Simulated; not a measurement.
**Co2Ge under pressure**

Computed with DFT PBEsol, scalar-relativistic, plane waves, PAW. (420 eV cutoff, 12×12×8 k-mesh, Gaussian smearing of 0.10 eV, no spin polarisation)

Reference structure (relaxed):

```xyz
6
Lattice="3.9474 0.0000 0.0000 -1.9737 3.4186 0.0000 0.0000 0.0000 4.9315" Properties=species:S:1:pos:R:3 pbc="T T T"
Co    1.9737    1.1395    1.2329
Co    0.0000    0.0000    2.4658
Co    0.0000    0.0000    0.0000
Co    0.0000    2.2790    3.6986
Ge    0.0000    2.2790    1.2329
Ge    1.9737    1.1395    3.6986
```

Cell and atoms are relaxed at each pressure within the symmetry of the start, at zero temperature, so transitions that lower the symmetry aren't seen. The k-mesh given is that at zero pressure and may differ at others. a, b and c are the lengths of the cell vectors above.

Pressures computed: -3, 3, 8, 15, 30, 60 GPa.

Question: At which pressure does the cell have a = 3.826, b = 3.826 and c = 4.739 Å?

Answer: About 30 GPa, where V/V0 = 0.903.

Time and hardware: 7 of the runs behind this (inputs of 6 atoms) took 2.5 to 2.8 min of wall time each (median 2.6 min), on one thread of Arm Neoverse N1. For example: PBEsol cell relaxation, 2.8 min. The hosts were shared, so the times are rough. The program was a development build.
